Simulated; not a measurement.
# InGaP2 (R3m): band structure with PBE0

Aim: the band structure of InGaP2 with PBE0.

Program: an electronic-structure code. These are calculated values, not measurements. Logs are shortened: lines on timing, memory, paths and dates and some standing lists are left out, and cuts for length are marked.

### 1 The structure

It takes space group R3m (No. 160, trigonal). The conventional cell has a = 4.055 Å, b = 4.055 Å, c = 19.903 Å, α = 90.00°, β = 90.00°, γ = 120.00°. In (site symmetry 3m) has 4 P at 2.52 to 2.58 Å as nearest neighbours. Ga (site symmetry 3m) is surrounded by 4 P at 2.38 to 2.45 Å. P (site symmetry 3m) is surrounded by 3 Ga at 2.45 Å and 1 In at 2.58 Å. Around P (site symmetry 3m) lie 1 Ga at 2.38 Å and 3 In at 2.52 Å.

The cell comes from a database or a generator and needn't be the stable form of this composition.

### 2 Band structure, PBE0

The input, input:

```
crystal:
  lattice:
    - [2.0273717651, 1.1705036343, 6.6343427726]
    - [-2.0273717651, 1.1705036343, 6.6343427726]
    - [0.0, -2.3410072687, 6.6343427726]
  atoms:
    - { symbol: In, position: [0.499753, 0.499753, 0.499753] }
    - { symbol: Ga, position: [0.999781, 0.999781, 0.999781] }
    - { symbol: P, position: [0.370042, 0.370042, 0.370042] }
    - { symbol: P, position: [0.880425, 0.880425, 0.880425] }
hamiltonian:
  xc: pbe0
  pseudopotentials: { kind: paw }
kpoints:
  mp_grid: { grid: [6, 6, 6] }
  band_path:
    path:
      - [[0.0, 0.0, 0.0], [0.5, 0.0, 0.0], [0.5, 0.1874185951, -0.1874185951]]
      - [[0.8125814049, 0.5, 0.1874185951], [0.5, 0.5, 0.5], [0.0, 0.0, 0.0], [0.3437092976, 0.0, -0.3437092976]]
      - [[0.6562907024, 0.3437092976, 0.0], [0.5, 0.5, 0.0], [0.6562907024, 0.6562907024, 0.1874185951], [0.5, 0.5, 0.5]]
      - [[0.5, 0.0, 0.0], [0.8125814049, 0.3437092976, 0.3437092976]]
    npoints: 4
scf:
  occupations: { method: fermi_dirac, width: 0.05 }
  n_extra_bands: 10
output:
  forces: true
  stress: true
  eigenvalues: true
  fatbands: false
```

Potentials or basis: built-in PAW.

Log:

```text
Warning: output.stress: scf.convergence.dr2_threshold = 1e-7 eV (the SCF's general default) is looser than the 4e-10 eV advised for a printed stress (1e-10 eV for each atom of the cell: 4). What an SCF threshold leaves in a stress goes as its square root, and in the free energy as the threshold itself, and one threshold admits the most on a small cell: of the crystals measured, under no hybrid functional and no lock of the moments, on runs that ended without the residual-converged pass, on stresses that held no estimate of that error, the worst erred by over 100 MPa in a component at 1e-7 eV an atom and by under 5 at 1e-10. Set scf.convergence.dr2_threshold to 4e-10 eV or tighter. The threshold is an SCF's pass mark: one that does not reach it within its budget of iterations ends unconverged, or closes short of it on a stop that the run arms, and scf.convergence.dr2_threshold's page says what that costs each kind of run
Warning: output.stress: scf.exx.energy_threshold = 1e-6 eV is looser than the 4e-8 eV advised for a stress under a hybrid functional (1e-8 eV for each atom of the cell: 4). Every SCF of the exchange loop can meet its threshold on dr2 while the loop round them stops early: no threshold on dr2 bounds what that leaves in the stress. Set scf.exx.energy_threshold to 4e-8 eV or tighter. The threshold is the loop's pass mark: a loop that does not reach it within its budget of cycles ends unconverged, and scf.exx.energy_threshold's page has the law
basis.fft_grid_basis auto: the FFT boxes are laid along the combinations [[1, 0, -1], [0, 1, -1], [0, 0, 1]] of the cell's own vectors, 4.055, 4.055 and 7.035 Å long. The dense box has 30×30×48 points. Along the cell's own vectors, as sized, it would have 48×48×48, 2.56 times as many. Of the 6 symmetry operations that the crystal satisfies within crystal.symmetry.tolerance (time reversal apart; of a slab, those that keep its plane) the dense box along the cell's own vectors carries 6, and the one as laid loses 4 of those. basis.fft_grid_basis: typed keeps the cell's own vectors: state it where this run's energies or levels are differenced outside the engine with another run's, or held beside a run that keeps those vectors.
scf.n_extra_bands = 10 over 18 filled bands (N_el = 36.0): the run solves 28 bands
GPUs: using 1 of 1 available (devices: 1).
Engine: dft, x86_64-unknown-linux-gnu
Pseudopotentials: kind: paw
Pseudopotential: In, paw, valence charge 13, recommended cutoff 420 eV (normal), In.paw
Pseudopotential: Ga, paw, valence charge 13, recommended cutoff 420 eV (normal), Ga.paw
Pseudopotential: P, paw, valence charge 5, recommended cutoff 420 eV (normal), P.paw
Functional definition: PBE0
  parameter a = 0.25
  parameter kappa = 0.804
  parameter beta = 0.06672455060314922
  exchange = (1 - a)*pbe_x(kappa = kappa, mu = beta*pi^2/3) + a*exact_x
  correlation = pbe_c(beta = beta)
device memory: the entry about to start is reckoned to put 1.1 GiB on a device that reports 70.5 GiB free (of which the cap on the GPU budget leaves the run 18.0 GiB)
GPU FFT provider: cuFFT
GPU libraries: cuBLAS 13.8.2, cuFFT 12.4.0, cuSOLVER 12.3.4
Crystal: 4 atoms, lattice volume = 94.462 Å³
Basis set: ecut = 420 eV, 1853 PW (Γ), FFT grids on a1−a3, a2−a3, a3, exchange–correlation on 60×60×96 points (8 copies of the dense FFT grid, shifted against one another)
Bands: 28, of which v1, the nominal top of the filled ones, is band 18 counted from 1 (17 counted from 0)
Symmetry: 6 space group operations
Space group: R3m (ITA 160), of the structure as read, at distance tolerance 4.6e-5 Å
k-points: 32 of 216 (time reversal used)
Non-local potential: In, projectors of the file, l = 0: 2, l = 1: 2, l = 2: 2, l = 3: 2
Non-local potential: Ga, projectors of the file, l = 0: 2, l = 1: 2, l = 2: 3, l = 3: 1
Non-local potential: P, projectors of the file, l = 0: 2, l = 1: 2, l = 2: 2
PAW form: soft (Blöchl's): semilocal exchange-correlation on the pseudo side does not see the compensation charge
PAW frozen core: In, regenerated for the run's functional, and the local potential with it (the file was generated under x = pbe(κ = 0.804, μ = 0.2195149727645171), c = pbe(β = 0.06672455060314922))
PAW frozen core: Ga, regenerated for the run's functional, and the local potential with it (the file was generated under x = pbe(κ = 0.804, μ = 0.2195149727645171), c = pbe(β = 0.06672455060314922))
PAW frozen core: P, regenerated for the run's functional, and the local potential with it (the file was generated under x = pbe(κ = 0.804, μ = 0.2195149727645171), c = pbe(β = 0.06672455060314922))
PAW one-centre angular grid: In, 590 points (default); XC on 64 Gauss nodes
PAW one-centre angular grid: Ga, 590 points (default); XC on 64 Gauss nodes
PAW one-centre angular grid: P, 110 points (default); XC on 64 Gauss nodes
Initial density: superposition of atomic densities (neutral atoms: chi_scale 0, normalization atom), corrected by the library's trained network
Initial wavefunctions: pseudopotential atomic-orbital guess
GPU buffer pool allocated for 43200 grid points (all kernels)
GPU transforms: local potential and band sums: pruned to the plane-wave sphere, on 27×27×48
[... 25 lines left out ...]
SCF iter   6: F=—  HF=-10898.637180 eV  |F-HF|=—  |Δ(HF+E_count)|=   2.71e-5  Δρ=8.83e-5  dr2=5.28e-5  ethr=1.36e-7  ⟨swp⟩=4.0  Hψ=2142  notcnv=0
iter 7 solved again at ethr=2.52e-9 eV; its pass at ethr=1.18e-7 eV (dr2=9.08e-7 eV) is discarded
SCF iter   7: F=-10898.637168 eV  HF=-10898.637169 eV  |F-HF|=5.97e-7  |Δ(HF+E_count)|=   1.16e-5  Δρ=1.77e-5  dr2=3.60e-6  ethr=2.52e-9  ⟨swp⟩=4.8  Hψ=4259  notcnv=0  defer=1
eigensolver tolerance schedule: the retry pair's looser diagonalisation over-reported the residual by 0.25 of it (diagonalisation noise at 0.26 of the residual, at the tolerance the schedule requests for it); recorded, not acted on — ethr = c·dr2/N_el stays at c = 1.0e-1
SCF 2 stopped early in 7 iterations: F = -10898.637168 eV  dr2 = 3.60e-6
  Residual-converged pass: ⟨swp⟩=3.5  Hψ=1991  notcnv=0  max |occ|·‖R‖ = 6.7e-6 eV (tolerance 6.7e-6 eV)  dr2=3.57e-6  dr2_onsite=1.63e-8  max |Δocc| = 9.7e-16
hybrid outer 1: dexx = +2.205e-2 eV, tail = 3.95e-5 eV
GPU FFT provider: cuFFT
GPU libraries: cuBLAS 13.8.2, cuFFT 12.4.0, cuSOLVER 12.3.4
GPU buffer pool allocated for 43200 grid points (all kernels)
GPU transforms: local potential and band sums: pruned to the plane-wave sphere, on 27×27×48
Exchange kernel: α = 0.2500, full range, Wigner–Seitz truncation, v(0) = 24844.3207 eV·Å³, q-mesh 6×6×6, nearest image of the exchange supercell L = 24.33 Å, pair-density grid 24×24×45, without the augmentation charges, whose exchange is taken in its separable form by FFT convolution over the k-point mesh (the finest that the files' search goes to), smooth part of the exact exchange by density-matrix convolution in up to 8.90 GiB of GPU memory as planned if the GPU has room (build and FFT work areas not counted)
Frozen-core exchange: fock
SCF iter   1: F=—  HF=-10898.637000 eV  |F-HF|=—  |Δ(HF+E_count)|=         —  Δρ=3.61e-5  dr2=1.83e-6  ethr=5.48e-7  ⟨swp⟩=4.7  Hψ=2078  notcnv=0
preconditioner: auto → none  [insulator: Δε(μ)=1.942 eV  Ē_g=18.833 eV  σ=0.050 eV  W_gap=1.00  n_scr=22 (ndim 8)  ℏωp=22.9 eV  f_vac=0.016  D(μ)=0.00/eV (n_scr^D=0)]
SCF iter   2: F=—  HF=-10898.637002 eV  |F-HF|=—  |Δ(HF+E_count)|=   1.28e-6  Δρ=1.85e-5  dr2=5.03e-7  ethr=4.20e-9  ⟨swp⟩=4.2  Hψ=2115  notcnv=0
SCF iter   3: F=—  HF=-10898.637001 eV  |F-HF|=—  |Δ(HF+E_count)|=   9.58e-8  Δρ=7.26e-6  dr2=4.23e-8  ethr=1.05e-9  ⟨swp⟩=3.2  Hψ=1560  notcnv=0  defer=5
SCF iter   4: F=—  HF=-10898.637002 eV  |F-HF|=—  |Δ(HF+E_count)|=   7.96e-8  Δρ=2.36e-6  dr2=1.74e-8  ethr=8.39e-11  ⟨swp⟩=5.2  Hψ=2871  notcnv=0  defer=7
SCF iter   5: F=-10898.637002 eV  HF=-10898.637002 eV  |F-HF|=4.33e-10  |Δ(HF+E_count)|=   4.51e-9  Δρ=4.89e-7  dr2=7.19e-10  ethr=4.46e-11  ⟨swp⟩=3.0  Hψ=1575  notcnv=0
SCF 3 converged in 5 iterations: F = -10898.637002 eV  dr2 = 7.19e-10
  Residual-converged pass: ⟨swp⟩=4.0  Hψ=2177  notcnv=0  max |occ|·‖R‖ = 5.8e-7 eV (tolerance 6.0e-7 eV)  dr2=6.78e-10  dr2_onsite=2.00e-11  max |Δocc| = 1.2e-18
hybrid outer 2: dexx = +1.564e-6 eV, tail = 2.41e-8 eV, Δε = 2.56e-3 eV (about 7.45e-5 eV left of the loop's levels), ΔF = 4.59e-3 eV/Å (tail 6.17e-4)
device memory: the entry about to start is reckoned to put 0.6 GiB on a device that reports 63.1 GiB free (of which the cap on the GPU budget leaves the run 18.0 GiB)
NSCF: frozen V_eff on 40 k-points, pencils in batches of 32, up to order 124
hybrid SCF converged: 2 outer / 12 inner (+5 warm-up), last move |dexx| = 1.56e-6 eV, tail = 2.41e-8 eV
Stability not checked: this state was not tested for a lower state beside it, because the functional holds exact exchange (a hybrid, or Hartree-Fock), whose exchange loop this test does not read (fock_operator; see scf.lower_state_search)
Free energy (F): -10898.637002 eV
Frozen-core exchange: fock
Harris-Foulkes:  -10898.637002 eV  (|F-HF|=4.33e-10)
Internal energy: -10898.637002 eV  (E = F + TS)
E sigma→0 (E₀):  -10898.637002 eV
Fermi energy:    6.887803 eV
--- Per-component energies (eV) ---
  E_band       = -205.597674
  E_kinetic    = 496.506402
  E_local      = -3669.039225  (includes V_loc(G=0)·N_el)
  E_nonlocal   = 861.438382
  E_hartree    = 1602.408514
  E_xc         = -312.305577
  E_vxc        = -214.106554  (∫ρ·V_xc dr)
  E_exx        = -111.293377  (= α·E_x^exact, valence–valence)
  E_paw        = -7274.874194  (= ΣΔE_a)
  E_vpaw       = -662.627091  (= ΣTr[D̂ρ^β])
  E_aug_tail   = -0.000081  (compensation charges beyond the density's cutoff)
  E_ewald      = -2491.919914
  E_core_change = 0.442063  (= ΣΔE_core)
  E_smearing   = -0.000000  (= −TS)
  E_closure    = 0.000004  (closes the sum)
  Σ components = -10898.637002   (vs F -10898.637002, Δ=1.82e-12)
--- Forces (eV/Å), atoms counted from 1 ---
  atom   1  In     0.00000000     0.00000000    -0.02619671
  atom   2  Ga     0.00000000     0.00000000    -0.02310003
  atom   3  P     -0.00000000    -0.00000000     0.09668288
  atom   4  P      0.00000000     0.00000000    -0.04729927
  max |Σ_I F_I| component: 8.69e-5 eV/Å
--- Stress (GPa, compression-positive) ---
       -2.102181       0.000000       0.000000
        0.000000      -2.102181       0.000000
        0.000000       0.000000      -2.104202
  P = ⅓ Tr σ = -2.1029 GPa (-21.029 kbar)
--- Band table (eV; the first three rows and the last of 32) ---
  k-point 0: bands = ["-11.5051", "-11.4585", "-11.4585", "-11.3975", "-11.3975", "-10.1308", "-10.0805", "-10.0805", "-9.9257", "-9.9257", "-7.2504", "-5.3029", "-0.8287", "4.6165", "4.6165", "5.7468", "5.8910", "5.8910", "7.8346", "8.9240", "11.2309", "11.2309", "11.2958", "12.2392", "12.2392", "15.0483", "15.8200", "17.1060"]
  k-point 1: bands = ["-11.5025", "-11.4636", "-11.4532", "-11.3998", "-11.3967", "-10.1490", "-10.0747", "-10.0635", "-9.9351", "-9.9235", "-6.9359", "-5.0996", "-0.6430", "2.9889", "3.9151", "4.2876", "5.3179", "5.3276", "9.2917", "10.0579", "10.8778", "11.7980", "12.0720", "12.3112", "13.0853", "15.0269", "15.5036", "16.9124"]
  k-point 2: bands = ["-11.5011", "-11.4702", "-11.4435", "-11.4042", "-11.3940", "-10.1993", "-10.0490", "-10.0347", "-9.9506", "-9.9131", "-6.0770", "-4.7114", "-0.5829", "1.3348", "1.9349", "3.7728", "4.0976", "4.4704", "9.4492", "10.2868", "11.1703", "12.8394", "12.9455", "13.4199", "14.5679", "14.7309", "15.4858", "16.1592"]
  k-point 31: bands = ["-11.5047", "-11.4583", "-11.4583", "-11.3973", "-11.3973", "-10.1333", "-10.0809", "-10.0809", "-9.9259", "-9.9259", "-6.6586", "-6.3275", "1.6677", "2.0478", "4.8651", "4.8651", "5.4711", "5.4711", "8.4515", "9.6854", "11.7575", "11.7575", "12.2825", "12.5485", "12.5485", "13.8772", "16.1235", "16.1235"]
```

It took 3 min on 1 × NVIDIA H100 80GB HBM3 with 2 threads of AMD EPYC 7R13 (Zen 3), shared host; peak memory 5.1 GiB.

What came out:

| Property | Result |
| --- | --- |
| Free energy | -10898.6370 eV |
| Pressure | -2.1 GPa |
| Largest force | 0.097 eV/Å |
| Band gap on the k mesh | 1.94 eV, direct |
| Band gap along the path | 1.94 eV, direct |

Forces on the atoms (eV/Å):
```
In   0.000  0.000 -0.026
Ga   0.000  0.000 -0.023
P    0.000  0.000  0.097
P    0.000  0.000 -0.047
```

Levels at the corners of the path, in eV from the valence-band top:
```
point  band 16  band 17  band 18  band 19  band 20  band 21
    Γ    -0.14     0.00     0.00     1.94     3.03     5.34
    L    -3.14    -2.32    -1.78     3.40     4.25     5.96
   B1    -3.60    -2.28    -2.01     4.01     4.14     6.36
    B    -3.60    -2.28    -2.01     4.01     4.14     6.36
    Z    -1.03    -0.42    -0.42     2.56     3.79     5.87
    Γ    -0.14     0.00     0.00     1.94     3.03     5.34
    X    -3.51    -2.38    -2.00     3.77     5.03     5.66
    Q    -3.51    -2.38    -2.00     3.77     5.03     5.66
    F    -2.73    -1.19    -1.11     2.63     3.01     3.41
   P1    -2.67    -1.82    -1.24     2.92     3.41     3.76
    Z    -1.03    -0.42    -0.42     2.56     3.79     5.87
    L    -3.14    -2.32    -1.78     3.40     4.25     5.96
    P    -2.67    -1.82    -1.24     2.92     3.41     3.76
```

Caveat: spin-orbit coupling is left out, which moves the levels of the heavy elements; the PAW data sets come from PBE, with cores solved anew for the run's functional, which leaves a small shift of forces and pressure; the thresholds are loose for stress.
